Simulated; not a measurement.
**MnH2O2: what changed settings do**

The reference input for the program (plane-wave DFT with PAW):

```yaml
crystal:
  lattice:
    - [3.6067629179, 0.0, 0.0]
    - [-1.803381459, 3.1235483124, 0.0]
    - [0.0, 0.0, 4.467537]
  atoms:
    - { symbol: Mn, position: [0.33333333, 0.66666667, 0.977243], spin: 4.0 }
    - { symbol: H, position: [0.0, 0.0, 0.017037] }
    - { symbol: H, position: [0.66666667, 0.33333333, 0.425462] }
    - { symbol: O, position: [0.0, 0.0, 0.795794] }
    - { symbol: O, position: [0.66666667, 0.33333333, 0.206939] }
basis:
  ecutwfc: 420
kpoints:
  mp_grid: { grid: [6, 6, 4] }
hamiltonian:
  xc: pbe
scf:
  occupations: { method: gaussian, width: 0.1 }
  lower_state_search: "off"
output:
  forces: true
  stress: true
  eigenvalues: true
  populations: true
magnetization:
  spin_polarized: true
```

Command:

```bash
dft run input.yaml --threads 1 --pin off --max-ram 1331MiB --backend cpu --events-out ev --progress --plain --runs-dir out
```

The run converges in 15 SCF iterations on 24 irreducible k-points: pressure -0.87 GPa, largest force 0.147 eV/Å, gap on the sampled k-points 0.77 eV, cell moment 5.00 μB.

These settings were drawn at random to show what each does; none of the numbers is a converged property of the crystal. Each trial's input is given as a difference from the reference's; energies are extrapolated to zero smearing where there is one, and pressure is positive in compression. Charged cells sit in a uniform background, and their pressures hang on that convention.

Problem. Trial 1:

```diff
 crystal:
   atoms:
-    - { symbol: Mn, position: [0.33333333, 0.66666667, 0.977243], spin: 4.0 }
+    - { symbol: Mn, position: [0.3333333333, 0.6666666667, 0.977243], spin: 4.5 }
 kpoints:
-  mp_grid: { grid: [6, 6, 4] }
+  mp_grid: { kspacing: 1.0 }
 scf:
+  n_extra_bands: 30
+accuracy: high
```

How does this run end?

Solution. The run converges in 19 SCF iterations on 6 irreducible k-points: energy 3.96 meV per atom above the reference, pressure -0.78 GPa, largest force 0.152 eV/Å, gap on the sampled k-points 0.77 eV, cell moment 5.00 μB.

Problem. Trial 2:

```diff
 crystal:
   atoms:
-    - { symbol: Mn, position: [0.33333333, 0.66666667, 0.977243], spin: 4.0 }
+    - { symbol: Mn, position: [0.3333333333, 0.6666666667, 0.977243], spin: 4.5 }
 kpoints:
-  mp_grid: { grid: [6, 6, 4] }
+  mp_grid: { kspacing: 0.9 }
 hamiltonian:
-  xc: pbe
+  xc: revpbe
 scf:
-  occupations: { method: gaussian, width: 0.1 }
+  occupations: { method: gaussian, width: "0.02 Ry" }
+  mixing: { globalisation: backtrack }
+  initial_density: { chi_scale: 0, normalization: atom }
+  max_iter: 80
+  convergence: { dr2_threshold: "1e-8 eV" }
```

What does the program give?

Solution. The run converges in 16 SCF iterations on 6 irreducible k-points: pressure 1.47 GPa, largest force 0.234 eV/Å, gap on the sampled k-points 0.91 eV, cell moment 5.00 μB. It warns that the state wasn't tested for a lower one; that the SCF threshold is loose for the stress. Forces of revPBE on these PAW sets can be off by 10 %.

Problem. Trial 3:

```diff
 crystal:
   atoms:
-    - { symbol: Mn, position: [0.33333333, 0.66666667, 0.977243], spin: 4.0 }
+    - { symbol: Mn, position: [0.3333333333, 0.6666666667, 0.977243], spin: 4.5 }
 basis:
-  ecutwfc: 420
+  ecutwfc: "20 Ha"
 kpoints:
-  mp_grid: { grid: [6, 6, 4] }
+  mp_grid: { kspacing: 1.1 }
```

How does this run end?

Solution. The run converges in 12 SCF iterations on 4 irreducible k-points: energy 32.8 meV per atom above the reference, pressure -0.38 GPa, largest force 0.244 eV/Å, gap on the sampled k-points 0.77 eV, cell moment 5.00 μB.

Problem. Trial 4:

```diff
 crystal:
   atoms:
-    - { symbol: Mn, position: [0.33333333, 0.66666667, 0.977243], spin: 4.0 }
+    - { symbol: Mn, position: [0.3333333333, 0.6666666667, 0.977243] }
 basis:
-  ecutwfc: 420
+  ecutwfc: 380
+  precision: f64
 kpoints:
-  mp_grid: { grid: [6, 6, 4] }
+  mp_grid: { grid: [3, 3, 1] }
 scf:
-  lower_state_search: "off"
+  mixing: { algorithm: broyden, beta: 0.16 }
+  max_iter: 87
 output:
-  populations: true
-magnetization:
-  spin_polarized: true
```

How does this run end?

Solution. The run converges in 14 SCF iterations on 3 irreducible k-points: energy 531 meV per atom above the reference, pressure -15.56 GPa, largest force 1.382 eV/Å, no gap. It warns that the cutoff lies under the recommended one, 420 eV for these potentials.

Problem. Trial 5:

```diff
 crystal:
   atoms:
-    - { symbol: Mn, position: [0.33333333, 0.66666667, 0.977243], spin: 4.0 }
+    - { symbol: Mn, position: [0.3333333333, 0.6666666667, 0.977243], spin: 4.5 }
 basis:
+  ecutrho_ratio: 3
 kpoints:
-  mp_grid: { grid: [6, 6, 4] }
+  mp_grid: { grid: [3, 3, 1], shift: [0.25, 0.25, 0.25] }
 hamiltonian:
-  xc: pbe
+  xc: pbesol
 scf:
+  max_iter: 40
```

How does this run end?

Solution. The run converges in 12 SCF iterations on 9 irreducible k-points: pressure -4.03 GPa, largest force 0.416 eV/Å, gap on the sampled k-points 1.82 eV, cell moment 5.00 μB. It warns that the density cutoff lies under the recommended one; that the mesh lowers the symmetry.

Problem. Trial 6:

```diff
 crystal:
   atoms:
-    - { symbol: Mn, position: [0.33333333, 0.66666667, 0.977243], spin: 4.0 }
+    - { symbol: Mn, position: [0.3333333333, 0.6666666667, 0.977243], spin: 4.5 }
+total_charge: -2
 kpoints:
-  mp_grid: { grid: [6, 6, 4] }
+  mp_grid: { grid: [3, 3, 2] }
 hamiltonian:
-  xc: pbe
+  xc: gga
 scf:
-  lower_state_search: "off"
+  lower_state_search: standard
+  max_iter: 96
```

What does the program give?

Solution. The program refuses the input:

```text
Error: YAML parse error: error: line 18 column 7: hamiltonian.xc: unknown variant `gga`, expected one of `lda`, `lda-pw`, `pw92`, `pbe`, `pbesol`, `rpbe`, `revpbe`, `blyp`, `pbe0`, `revpbe0`, `b3lyp`, `b3lyp5`, `hse06`, `wpbeh`, `hiss`, `lc_wpbe`, `cam_b3lyp`, `hf`, `r2scan` …
```

Next try, with these keys changed back:

```diff
 hamiltonian:
-  xc: gga
+  xc: pbe
```

The run converges in 26 SCF iterations on 6 irreducible k-points: pressure -2.64 GPa (with the neutralising background of the charged cell), largest force 0.802 eV/Å, no gap, cell moment 3.32 μB.

Problem. Trial 7:

```diff
 crystal:
   atoms:
-    - { symbol: Mn, position: [0.33333333, 0.66666667, 0.977243], spin: 4.0 }
-    - { symbol: H, position: [0.0, 0.0, 0.017037] }
-    - { symbol: H, position: [0.66666667, 0.33333333, 0.425462] }
-    - { symbol: O, position: [0.0, 0.0, 0.795794] }
-    - { symbol: O, position: [0.66666667, 0.33333333, 0.206939] }
+    - { symbol: Mn, position: [0.7263333333, 1.4026666667, 1.200243], spin: 4.5 }
+    - { symbol: H, position: [0.393, 0.736, 0.240037] }
+    - { symbol: H, position: [1.0596666667, 1.0693333333, 0.648462] }
+    - { symbol: O, position: [0.393, 0.736, 1.018794] }
+    - { symbol: O, position: [1.0596666667, 1.0693333333, 0.429939] }
 basis:
-  ecutwfc: 420
+  ecutwfc: "0.4 keV"
+  ecutrho_ratio: 2
 kpoints:
-  mp_grid: { grid: [6, 6, 4] }
+  mp_grid: { grid: [4, 7, 1] }
 scf:
+  convergence: { dr2_threshold: "1e-3 eV" }
+  max_iter: 82
```

How does this run end?

Solution. The program refuses the input:

```text
Error: YAML parse error: error: line 13 column 12: unknown unit factor `keV`
```

Next try, with these keys changed back:

```diff
 basis:
-  ecutwfc: "0.4 keV"
+  ecutwfc: 420
```

The run converges in 9 SCF iterations on 15 irreducible k-points: energy 13.9 meV per atom below the reference, pressure -0.90 GPa, largest force 0.161 eV/Å, gap on the sampled k-points 0.91 eV, cell moment 5.00 μB. It warns that the density cutoff lies under the recommended one; that the SCF threshold is loose for the forces; that the SCF threshold is loose for the stress; that the mesh lowers the symmetry.

Problem. Trial 8:

```diff
 crystal:
   atoms:
-    - { symbol: Mn, position: [0.33333333, 0.66666667, 0.977243], spin: 4.0 }
+    - { symbol: Mn, position: [0.3333333333, 0.6666666667, 0.977243], spin: 4.5 }
 basis:
-  ecutwfc: 420
+  ecutrho_ratio: 5
 kpoints:
-  mp_grid: { grid: [6, 6, 4] }
+  mp_grid: { grid: [3, 3, 2], shift: [0, 0, 0.5] }
 hamiltonian:
-  xc: pbe
+  xc: pbesol
```

How does this run end?

Solution. The run converges in 15 SCF iterations on 4 irreducible k-points: pressure -3.88 GPa, largest force 0.389 eV/Å, gap on the sampled k-points 1.45 eV, cell moment 5.00 μB.

Problem. Trial 9:

```diff
 crystal:
   atoms:
-    - { symbol: Mn, position: [0.33333333, 0.66666667, 0.977243], spin: 4.0 }
+    - { symbol: Mn, position: [0.3333333333, 0.6666666667, 0.977243], spin: 4.5 }
-basis:
-  ecutwfc: 420
+basis: {}
 kpoints:
-  mp_grid: { grid: [6, 6, 4] }
+  mp_grid: { grid: [3, 3, 1] }
 hamiltonian:
+  pseudopotentials: { kind: nc }
 scf:
+  algorithm: density_mixing
+  max_iter: 93
```

What does the program give?

Solution. The run converges in 16 SCF iterations on 3 irreducible k-points: at 1306 eV, the cutoff that these potentials take when none is typed, pressure -1.47 GPa, largest force 0.198 eV/Å, gap on the sampled k-points 0.94 eV, cell moment 5.00 μB.

Problem. Trial 10:

```diff
 crystal:
   atoms:
-    - { symbol: Mn, position: [0.33333333, 0.66666667, 0.977243], spin: 4.0 }
+    - { symbol: Mn, position: [0.3333333333, 0.6666666667, 0.977243], spin: 4.5 }
 basis:
+  precision: f64
 kpoints:
-  mp_grid: { grid: [6, 6, 4] }
+  mp_grid: { kspacing: 1.2 }
```

What does the program give?

Solution. The run converges in 12 SCF iterations on 4 irreducible k-points: energy 37.7 meV per atom above the reference, pressure -0.37 GPa, largest force 0.229 eV/Å, gap on the sampled k-points 0.77 eV, cell moment 5.00 μB.

Wall times with 5 atoms in the input, where recorded: PBEsol single point (2 runs), 5.3 to 7.3 s each; revPBE single point, 6.6 s; PBE single point (8 runs), 2.2 to 19 s each. They ran on one thread (processor not recorded). Each time covers all that its run computed. The program was a development build.
